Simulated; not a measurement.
CsLuS2 under changes of volume

One of the cells (27.703 Å³/atom); the others are scaled copies at fixed shape and fractional positions:

```xyz
4
Lattice="1.9940 1.1512 8.0451 -1.9940 1.1512 8.0451 0.0000 -2.3025 8.0451" Properties=species:S:1:pos:R:3 pbc="T T T"
Lu    0.0000    0.0000   12.0677
Cs    0.0000    0.0000    0.0000
S     0.0000    0.0000    5.4526
S     0.0000    0.0000   18.6828
```

The cell comes from a database or a generator and needn't be the stable form of this composition.

* Program: an electronic-structure code
* Functional: PBE
* Potentials or basis: built-in PAW
* Cutoff: 420 eV (not typed: the program's choice for these potentials)
* k mesh: 8 × 8 × 8
* Occupations: fermi-dirac, width 0.05 eV
* Spin: no spin polarisation

| volume (Å³/atom) | energy over the lowest point (meV/atom) | pressure (GPa) | gap on the mesh (eV) | largest force (eV/Å) |
| --- | --- | --- | --- | --- |
| 26.040 | ? | ? | ? | ? |
| 26.595 | 17.41 | 3.5 | 1.93 | 0.399 |
| 27.149 | 7.59 | 2.2 | 1.99 | 0.284 |
| 27.703 | 1.92 | 1.1 | 2.03 | 0.176 |
| 28.257 | 0.00 | 0.0 | 2.08 | 0.075 |
| 28.811 | 1.48 | -0.9 | 2.12 | 0.019 |
| 29.365 | 6.02 | -1.7 | 2.16 | 0.108 |

**Question.** What does the run at 26.040 Å³/atom give?

**Answer.** Energy over the lowest point 31.84 meV/atom; pressure 4.9 GPa; gap on the mesh 1.88 eV; largest force 0.521 eV/Å.

Worked out: A Birch-Murnaghan fit of order 3 (a polynomial in V^(-2/3)) to the other rows has its minimum at 28.28 Å³/atom with B0 = V·E''(V) = 50 GPa and B' = 4.1 at fixed shape and positions, which overstates the stiffness. It gives 31.86 meV/atom at 26.040 Å³/atom, against the run's 31.84, and -dE/dV = 4.9 GPa, against 4.9. A straight line through the other rows of the gap, of slope 2.29 eV per unit of ln V, extrapolates to 1.89 eV, against the run's 1.88.

Energies are extrapolated to zero smearing.

Caveats: spin-orbit coupling is left out, which moves the levels of the heavy elements.

A mesh can miss the band edges.

Run times: 7 timed runs behind this (PBE single point; inputs of 4 atoms) took 6.2 to 9.4 s of wall time each (median 7.9 s), on 2 threads of Intel Xeon at 2.7 GHz. Launch command: `dft run input.yaml --threads 2 --pin off --max-ram 5120MiB --backend cpu --events-out ev --progress --plain --runs-dir out`. The hosts were shared, and the program was a development build.
